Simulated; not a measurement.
## Response of HfIr3 to small distortions

```yaml
crystal:
  lattice:
    - [3.92600, 0.00000, 0.00000]
    - [0.00000, 3.92600, 0.00000]
    - [0.00000, 0.00000, 3.92600]
  atoms:
    - { symbol: Hf, position: [0.00000, 0.00000, 0.00000] }
    - { symbol: Ir, position: [0.00000, 0.50000, 0.50000] }
    - { symbol: Ir, position: [0.50000, 0.00000, 0.50000] }
    - { symbol: Ir, position: [0.50000, 0.50000, 0.00000] }
```

Atoms are numbered in the order listed.

The cell comes from COD entry 1522740, which wasn't checked; take it as a given geometry.

Spin polarisation is left out, and whether a magnetic state lies lower isn't shown here.

Spin–orbit coupling is left out, though it moves levels of the heavy atoms by tenths of an eV or more.

Theory: DFT, LDA, all-electron PAW with datasets made for the crystal, scalar-relativistic.

Numerical set-up: a Γ-centred 11×11×11 k mesh, Fermi–Dirac smearing of 0.05 eV, cutoff 400 eV (chosen by the program for this cell), no spin polarisation.

The unchanged cell is at -6.26 GPa.

In a metal, stresses and small energies carry noise from the k mesh.

x, y and z are the Cartesian axes of the cell as listed; fractional coordinates follow a strain, and an engineering shear is twice the off-diagonal strain component.

(1) With this change (equal xy, yz and zx engineering shear strains of -2 %), what becomes of the energy and stress?

With equal xy, yz and zx engineering shear strains of -1 %: energy change +3 meV/atom; stress change (xx, yy, zz, yz, xz, xy) 0.11, 0.11, 0.11, 2.20, 2.20, 2.20 GPa, compression positive.

(2) With this change (equal xy, yz and zx engineering shear strains of +1 %), what becomes of the energy and stress?

With equal xy, yz and zx engineering shear strains of +2 %: energy change +12 meV/atom; stress change (xx, yy, zz, yz, xz, xy) 0.46, 0.46, 0.46, -4.42, -4.42, -4.42 GPa, compression positive.

Results:

(1) Energy change +12 meV/atom; stress change (xx, yy, zz, yz, xz, xy) 0.45, 0.45, 0.45, 4.38, 4.38, 4.38 GPa, compression positive.

(2) Energy change +3 meV/atom; stress change (xx, yy, zz, yz, xz, xy) 0.11, 0.11, 0.11, -2.21, -2.21, -2.21 GPa, compression positive.

Run times: 5 timed runs behind this (inputs of 4 atoms) took 55 s to 3.3 min of wall time each (median 3.2 min), on one thread of Arm Neoverse V1 or Intel Xeon 6975P-C (Granite Rapids). Launch command: `dft run input.yaml --threads 1 --pin off --max-ram 4096MiB --backend cpu --events-out ev --progress --plain --runs-dir out`. The hosts were shared with other jobs. The program was a development build.
